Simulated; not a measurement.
**LaS: equation of state with r2SCAN**

The system is LaS.

```xyz
2
Lattice="0.0000 2.9270 2.9270 2.9270 0.0000 2.9270 2.9270 2.9270 0.0000" Properties=species:S:1:pos:R:3 pbc="T T T"
La    0.0000    0.0000    0.0000
S     2.9270    2.9270    2.9270
```

```
Program             : unnamed code
Task                : equation of state
Functional          : r2SCAN
Potentials or basis : built-in PAW
Cutoff              : 500 eV
Density cutoff      : 2000 eV
k mesh              : 8 × 8 × 8
Occupations         : fermi-dirac, width 0.05 eV
Spin                : no spin polarisation
```

| Item | Value |
| --- | --- |
| Equilibrium volume | 25.54 Å³/atom |
| Bulk modulus | 84 GPa |
| Pressure derivative of the bulk modulus | 4.4 |

Energy against volume, from the lowest point:
```tsv
volume (Å³/atom)	energy (meV/atom)
23.572	45.90
24.074	24.52
24.575	10.22
25.077	2.26
25.578	0.00
26.080	2.86
26.581	10.33
```

All runs of the series together: 20 s on 2 threads of AMD EPYC 7R13 Processor (Zen 3), with other jobs on the host.

Caveat: the magnetic or orbital state may not be the lowest; the PAW data sets were made with another functional, which shifts forces and pressure a little. Zero-point motion and thermal expansion aren't in these numbers.
